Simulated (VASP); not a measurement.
# HfTe2 in VASP: notebook

Runs on HfTe2. Level: PBE+D3(BJ). Tasks: single point.

All numbers are computed with VASP 6.6.1; they aren't measurements. Logs are shortened: lines on timing, memory, paths and dates and some standing lists are left out, and cuts for length are marked.

## Step 1: The cell of the first run

The cell holds a slab with vacuum, 3 atoms: a = 4.007 Å, b = 4.007 Å, c = 33.167 Å, α = 90.00°, β = 90.00°, γ = 120.00°.

## Step 2: Single point, PBE+D3(BJ)

The input, INCAR:

```
PREC     = Accurate       # precision mode
ENCUT    = 400            # plane-wave cutoff, eV
EDIFF    = 1E-6           # SCF threshold, eV
ISMEAR   = 0              # smearing method
SIGMA    = 0.1            # smearing width, eV
LREAL    = False          # projectors in reciprocal space
LASPH    = True           # aspherical terms in the spheres
NELM     = 120            # most SCF steps
ALGO     = Normal         # electronic algorithm
ISIF     = 2              # what is computed and relaxed
LWAVE    = False          # write WAVECAR
LCHARG   = True           # write CHGCAR
LDIPOL   = True         
IDIPOL   = 3            
DIPOL    = 0.5 0.5 0.500
GGA      = PE             # functional
IVDW     = 12             # dispersion correction
LELF     = True           # ELF
LVHAR    = True         
LVACPOTAV= True         
NBANDS   = 18             # bands
GGA_COMPAT= False        
NELMDL   = -8
```

The input, KPOINTS:

```
Automatic mesh
0
Gamma
  12 12 1
```

The input, POSCAR:

```
HfTe2
1.0
    4.0070000000      0.0000000000      0.0000000000
   -2.0035000000      3.4701637930      0.0000000000
    0.0000000000      0.0000000000     33.1672842020
Te Hf
2 1
Direct
    0.6666666667      0.3333333333      0.4458351794
    0.3333333333      0.6666666667      0.5541648206
    0.0000000000      0.0000000000      0.5000000000
```

Potentials or basis: VASP PAW PBE potentials, release 64 (Te, Hf_pv).

Run with:

```bash
cat potpaw_PBE.64/Te/POTCAR potpaw_PBE.64/Hf_pv/POTCAR > POTCAR
mpirun -np 1 vasp_std > vasp.out
```

OUTCAR:

```text
PREC = Accurate
   ENCUT = 400
   EDIFF = 1E-6
   ISMEAR = 0
   LREAL = False
   LASPH = True
   NELM = 120
   ISIF = 2
   GGA = PE
   IVDW = 12
   NELMDL = -8
 IVDW          = 12

 ion  position               nearest neighbor table
   1  0.667  0.333  0.446-   3 2.93   3 2.93   3 2.93
   2  0.333  0.667  0.554-   3 2.93   3 2.93   3 2.93
   3  0.000  0.000  0.500-   1 2.93   2 2.93   1 2.93   2 2.93   1 2.93   2 2.93

  LATTYP: Found a hexagonal cell.
 ALAT       =     4.0070000000
 C/A-ratio  =     8.2773357130

  Lattice vectors:

 A1 = (   4.0070000000,   0.0000000000,   0.0000000000)
 A2 = (  -2.0035000000,   3.4701637930,   0.0000000000)
 A3 = (   0.0000000000,   0.0000000000,  33.1672842020)

Analysis of symmetry for initial positions (statically):
=====================================================================
 Subroutine PRICEL returns:
 Original cell was already a primitive cell.

 Routine SETGRP: Setting up the symmetry group for a
 hexagonal supercell.

 Subroutine GETGRP returns: Found 12 space group operations
 (whereof 12 operations were pure point group operations)
 out of a pool of 24 trial point group operations.

The static configuration has the point symmetry D_3d.

Analysis of symmetry for dynamics (positions and initial velocities):
=====================================================================
 Subroutine PRICEL returns:
 Original cell was already a primitive cell.

 Routine SETGRP: Setting up the symmetry group for a
 hexagonal supercell.

 Subroutine GETGRP returns: Found 12 space group operations
 (whereof 12 operations were pure point group operations)
 out of a pool of 24 trial point group operations.

The dynamic configuration has the point symmetry D_3d.

 Subroutine INISYM returns: Found 12 space group operations
 (whereof 12 operations are pure point group operations),
 and found     1 'primitive' translations

----------------------------------------------------------------------------------------

                                     Primitive cell

  volume of cell :     461.1893

  direct lattice vectors                    reciprocal lattice vectors
     4.007000000  0.000000000  0.000000000     0.249563264  0.144085418  0.000000000
    -2.003500000  3.470163793  0.000000000     0.000000000  0.288170836  0.000000000
     0.000000000  0.000000000 33.167284202     0.000000000  0.000000000  0.030150192

  length of vectors
     4.007000000  4.007000000 33.167284202     0.288170836  0.288170836  0.030150192

  position of ions in fractional coordinates (direct lattice)
[... 81 lines left out ...]
   ISIF   =      2    stress and relaxation
   ISYM   =      2    0-nonsym 1-usesym 2-fastsym
   POTIM  = 0.5000    time-step for ionic-motion
   TEBEG  =    0.0;   TEEND  =   0.0 temperature during run
   PSTRESS=    0.0 pullay stress
   NELECT =      22.0000    total number of electrons
   NUPDOWN=      -1.0000    fix difference up-down
   EMIN   =  10.00;   EMAX   =-10.00  energy-range for DOS
   EFERMI =   0.00;   METHOD = LEGACY
   ISMEAR =     0;   SIGMA  =   0.10  broadening in eV -4-tet -1-fermi 0-gaus
   EFERMI_NEDOS =   21; number of points for ismear=-14 and -15
   IALGO  =     38    algorithm
   IMIX   =      4    mixing-type and parameters
     AMIX     =   0.40;   BMIX     =  1.00
     AMIX_MAG =   1.60;   BMIX_MAG =  1.00
  volume/ion in A,a.u.               =     153.73      1037.42
  Fermi-wavevector in a.u.,A,eV,Ry     =   0.593730  1.121988  4.796269  0.352516
  Thomas-Fermi vector in A             =   1.643042
   LORBIT       =      0    0 simple, 1 ext, 2 COOP (PROOUT), +10 PAW based schemes
   GGA     = PE    functional components
   LHFCALC =     F    Hartree Fock is set to
   AEXX    =    0.0000 exact exchange contribution
   IVDW    =    12    specifies the selected vdW correction
   LEPSILON=     F    determine dielectric tensor
   LRPA    =     F    only Hartree local field effects (RPA)
 non-spin polarized calculation
 Gauss-broadening in eV      SIGMA  =   0.10
  energy-cutoff  :      400.00
  volume of cell :      461.19
 maximum number of plane-waves:      8477
 NGX is ok and might be reduce to    28
   NGX = 13   NGY = 13   NGZ =109

 number of electron      22.0000003 magnetization

 dipolmoment           0.000000      0.000000     -0.000000 electrons x Angstroem

 Free energy of the ion-electron system (eV)
  ---------------------------------------------------
  ext. energy  EPLUGINS =         0.00000000
  ---------------------------------------------------
  free energy    TOTEN  =       -18.64989316 eV

  energy without entropy =      -18.64500795  energy(sigma->0) =      -18.64745055

 E-fermi :  -2.7503     XC(G=0):  -2.2638

 val. band max:       -2.8138193411   @ k =   0.0833   0.0000   0.0000
 cond. band min:      -2.7438539464   @ k =   0.5000   0.0000   0.0000
 fundamental gap:      0.0699653948
 Fermi energy:        -2.7502894246

 k-point     1 :       0.0000    0.0000    0.0000
  band No.  band energies     occupation
      1     -34.5011      2.00000
      2     -34.5011      2.00000
      3     -34.4841      2.00000
      4     -14.5397      2.00000
      5     -13.6273      2.00000
      6      -7.1273      2.00000
[... 376 lines left out ...]
      5     -13.1309      2.00000
      6      -6.8722      2.00000
[... 10 lines left out ...]
     17       1.8245      0.00000
     18       3.5887      0.00000

------------------------ aborting loop because EDIFF is reached ----------------------------------------

 vacuum level on the upper side and lower side of the slab       (xc-potential included)        -0.096        -0.096

 Edisp (eV)   -0.86402

 E8    (eV) :    -0.4411

  FORCE on cell =-STRESS in cart. coord.  units (eV):
  Direction    XX          YY          ZZ          XY          YZ          ZX
  --------------------------------------------------------------------------------------
  -------------------------------------------------------------------------------------
  Total      -1.91155    -1.91155    -1.66233     0.00000     0.00000     0.00000
  in kB      -6.64074    -6.64074    -5.77497     0.00000     0.00000     0.00000
  external pressure =       -6.35 kB  Pullay stress =        0.00 kB

 VOLUME and BASIS-vectors are now :
 -----------------------------------------------------------------------------
  energy-cutoff  :      400.00
  volume of cell :      461.19
      direct lattice vectors                 reciprocal lattice vectors
     4.007000000  0.000000000  0.000000000     0.249563264  0.144085418  0.000000000
    -2.003500000  3.470163793  0.000000000     0.000000000  0.288170836  0.000000000
     0.000000000  0.000000000 33.167284202     0.000000000  0.000000000  0.030150192

 POSITION                                       TOTAL-FORCE (eV/Angst)
 -----------------------------------------------------------------------------------
      2.00350      1.15672     14.78714        -0.000000      0.000000      0.457284
     -0.00000      2.31344     18.38014         0.000000     -0.000000     -0.457284
      0.00000      0.00000     16.58364        -0.000000      0.000000      0.000000
 -----------------------------------------------------------------------------------
    total drift:                               -0.000000      0.000000      0.000000

  FREE ENERGIE OF THE ION-ELECTRON SYSTEM (eV)
  ---------------------------------------------------
  free  energy   TOTEN  =       -19.5139105191 eV

  energy  without entropy=      -19.5090253033  energy(sigma->0) =      -19.51146791

 vacuum level on the upper side and lower side of the slab         2.011         2.011
```

OSZICAR:

```text
N       E                     dE             d eps       ncg     rms          rms(c)
DAV:   1     0.848936524559E+02    0.84894E+02   -0.75517E+03   876   0.666E+02
DAV:   2    -0.106552442880E+02   -0.95549E+02   -0.93016E+02   954   0.133E+02
DAV:   3    -0.195523362892E+02   -0.88971E+01   -0.88685E+01   956   0.396E+01
[... 17 lines left out ...]
DAV:  21    -0.186498365814E+02   -0.11280E-04   -0.18112E-07   830   0.173E-03    0.327E-03
DAV:  22    -0.186498845544E+02   -0.47973E-04   -0.13725E-06   682   0.279E-03    0.158E-03
DAV:  23    -0.186498861286E+02   -0.15742E-05   -0.42088E-08   822   0.601E-04    0.133E-03
DAV:  24    -0.186498923422E+02   -0.62136E-05   -0.10397E-07   656   0.792E-04    0.619E-04
DAV:  25    -0.186498931625E+02   -0.82027E-06   -0.17415E-08   646   0.414E-04
   1 F= -.19513911E+02 E0= -.19511468E+02  d E =-.488522E-02
```

stdout:

```text
POSCAR found type information on POSCAR TeHf
 POSCAR found :  2 types and       3 ions
 scaLAPACK will be used
 LDA part: xc-table for (Slater+PW92), standard interpolation
 POSCAR, INCAR and KPOINTS ok, starting setup
 FFT: planning ... GRIDC
 FFT: planning ... GRID_SOFT
 FFT: planning ... GRID
 WAVECAR not read
 entering main loop
```

Wall time 4.7 min (1 thread of Intel Xeon 8481C, shared host); peak memory 0.49 GiB.

Results:

```yaml
Free_energy: -19.5139 eV
Largest_force: 0.457 eV/Å
Band_gap_on_the_k_mesh: zero (bands 11 and 12 overlap by 0.27 eV)
Dispersion_energy_per_atom: -0.288 eV
Work_function_of_the_upper_face: 4.76 eV
Work_function_of_the_lower_face: 4.76 eV
```

Forces in eV/Å, atoms in the order of the input:
```
Te   0.000  0.000  0.457
Te   0.000  0.000 -0.457
Hf   0.000  0.000  0.000
```

Caveat: spin-orbit coupling is left out, which moves the levels of the heavy elements.

## Step 3: Single point, PBE+D3(BJ)

This run uses another cell than the first one.

The input, INCAR:

```
SYSTEM = HfTe2
ALGO = Normal ; DIPOL = 0.5 0.5 0.500
EDIFF = 1E-6 ; ENCUT = 400
GGA = PE ; GGA_COMPAT = .False.
IDIPOL = 3 ; ISIF = 2
ISMEAR = 0 ; IVDW = 12
LASPH = .True. ; LCHARG = .True.
LDIPOL = .True. ; LELF = .True.
LREAL = .False. ; LVACPOTAV = .True.
LVHAR = .True. ; LWAVE = .False.
NBANDS = 18 ; NELM = 120
NELMDL = -8 ; PREC = Accurate
SIGMA = 0.1
```

The input, KPOINTS:

```
k-points
0
Gamma
  12 12 1
  0 0 0
```

The input, POSCAR:

```
HfTe2
1.0
    3.7990000000      0.0000000000      0.0000000000
   -1.8995000000      3.2900305090      0.0000000000
    0.0000000000      0.0000000000     33.1672842020
Te Hf
2 1
Direct
    0.6666666667      0.3333333333      0.4458351794
    0.3333333333      0.6666666667      0.5541648206
    0.0000000000      0.0000000000      0.5000000000
```

Potentials or basis: VASP PAW PBE potentials, release 64 (Te, Hf_pv).

Run with:

```bash
cat potpaw_PBE.64/Te/POTCAR potpaw_PBE.64/Hf_pv/POTCAR > POTCAR
mpirun -np 1 vasp_std > vasp.out
```

OUTCAR:

```text
SYSTEM = HfTe2
   EDIFF = 1E-6
   ENCUT = 400
   GGA = PE
   ISIF = 2
   ISMEAR = 0
   IVDW = 12
   LASPH = .True.
   LREAL = .False.
   NELM = 120
   NELMDL = -8
   PREC = Accurate
 IVDW          = 12

 ion  position               nearest neighbor table
   1  0.667  0.333  0.446-   3 2.84   3 2.84   3 2.84
   2  0.333  0.667  0.554-   3 2.84   3 2.84   3 2.84
   3  0.000  0.000  0.500-   1 2.84   2 2.84   1 2.84   2 2.84   1 2.84   2 2.84

  LATTYP: Found a hexagonal cell.
 ALAT       =     3.7990000000
 C/A-ratio  =     8.7305301927

[... 593 lines left out ...]
  FORCE on cell =-STRESS in cart. coord.  units (eV):
  Direction    XX          YY          ZZ          XY          YZ          ZX
  --------------------------------------------------------------------------------------
  -------------------------------------------------------------------------------------
  Total       2.11399     2.11399     1.53293     0.00000    -0.00000    -0.00000
  in kB       8.17023     8.17023     5.92451     0.00000    -0.00000    -0.00000
  external pressure =        7.42 kB  Pullay stress =        0.00 kB

 VOLUME and BASIS-vectors are now :
 -----------------------------------------------------------------------------
  energy-cutoff  :      400.00
  volume of cell :      414.55
      direct lattice vectors                 reciprocal lattice vectors
     3.799000000  0.000000000  0.000000000     0.263227165  0.151974275  0.000000000
    -1.899500000  3.290030509  0.000000000     0.000000000  0.303948549  0.000000000
     0.000000000  0.000000000 33.167284202     0.000000000  0.000000000  0.030150192

 POSITION                                       TOTAL-FORCE (eV/Angst)
 -----------------------------------------------------------------------------------
      1.89950      1.09668     14.78714        -0.000000      0.000000     -0.432367
     -0.00000      2.19335     18.38014         0.000000     -0.000000      0.432367
      0.00000      0.00000     16.58364        -0.000000      0.000000      0.000000
 -----------------------------------------------------------------------------------
    total drift:                               -0.000000      0.000000      0.000000

  FREE ENERGIE OF THE ION-ELECTRON SYSTEM (eV)
  ---------------------------------------------------
  free  energy   TOTEN  =       -19.5133289664 eV

  energy  without entropy=      -19.5099655032  energy(sigma->0) =      -19.51164723

 vacuum level on the upper side and lower side of the slab         2.192         2.192
```

OSZICAR:

```text
N       E                     dE             d eps       ncg     rms          rms(c)
DAV:   1     0.823950455506E+02    0.82395E+02   -0.78762E+03   892   0.681E+02
DAV:   2    -0.112763924218E+02   -0.93671E+02   -0.91271E+02   918   0.135E+02
DAV:   3    -0.191227094836E+02   -0.78463E+01   -0.78105E+01  1000   0.387E+01
DAV:   4    -0.193186115878E+02   -0.19590E+00   -0.19571E+00  1116   0.688E+00
[... 16 lines left out ...]
DAV:  21    -0.185482787540E+02   -0.50393E-04   -0.12129E-06   714   0.284E-03    0.288E-03
DAV:  22    -0.185482949634E+02   -0.16209E-04   -0.28039E-07   736   0.141E-03    0.143E-03
DAV:  23    -0.185482998397E+02   -0.48764E-05   -0.12864E-07   696   0.884E-04    0.470E-04
DAV:  24    -0.185483024544E+02   -0.26147E-05   -0.67290E-08   680   0.627E-04    0.738E-04
DAV:  25    -0.185483031458E+02   -0.69137E-06   -0.14291E-08   644   0.309E-04
   1 F= -.19513329E+02 E0= -.19511647E+02  d E =-.336346E-02
```

stdout:

```text
POSCAR found type information on POSCAR TeHf
 POSCAR found :  2 types and       3 ions
 scaLAPACK will be used
 LDA part: xc-table for (Slater+PW92), standard interpolation
 POSCAR, INCAR and KPOINTS ok, starting setup
 FFT: planning ... GRIDC
 FFT: planning ... GRID_SOFT
 FFT: planning ... GRID
 WAVECAR not read
 entering main loop
```

It took 2.7 min on 1 thread of Intel Xeon 8481C, shared host; peak memory 0.48 GiB.

What came out:

```
Free energy                     : -19.5133 eV
Largest force                   : 0.432 eV/Å
Band gap on the k mesh          : zero (bands 11 and 12 overlap by 0.90 eV)
Dispersion energy per atom      : -0.322 eV
Work function of the upper face : 4.68 eV
Work function of the lower face : 4.68 eV
```

Forces in eV/Å, atoms in the order of the input:
```
Te   0.000  0.000 -0.432
Te   0.000  0.000  0.432
Hf   0.000  0.000  0.000
```

Caveat: spin-orbit coupling is left out, which moves the levels of the heavy elements.

The gap in the log of VASP goes by the Fermi energy; the results here count the filled bands.